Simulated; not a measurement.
The system is SnPt.

```
Pt Sn
1.0
     4.10140    0.00000    0.00000
    -2.05070    3.55192    0.00000
     0.00000    0.00000    5.44050
Pt Sn
2 2
Direct
  0.00000 0.00000 0.50000
  0.00000 0.00000 0.00000
  0.66667 0.33333 0.75000
  0.33333 0.66667 0.25000
```

Base run:

```yaml
Program: an electronic-structure code
Functional: PBEsol
Potentials_or_basis: all-electron LAPW, scalar-relativistic
Cutoff: 262 eV (chosen from the basis error)
Basis_error_allowed: 0.002 eV/atom
k_mesh: 8 × 8 × 5
Occupations: fermi-dirac, width 0.05 eV
Spin: no spin polarisation
```

Its results: pressure 1.6 GPa.

Task: After a change of settings the same cell gave: pressure -1.7 GPa. Which change was it?
A. functional from PBEsol to LDA
B. k mesh from 8 × 8 × 5 to 6 × 6 × 4
C. functional from PBEsol to r2SCAN

Result: A.

LDA binds more tightly than PBEsol, so the same cell stands under less pressure.

Run times: 4 timed runs behind this (inputs of 4 atoms) needed 31 to 35 s of wall time each, on 2 threads of Arm Neoverse V2. The hosts were shared, so the times are rough. The program was a development build.
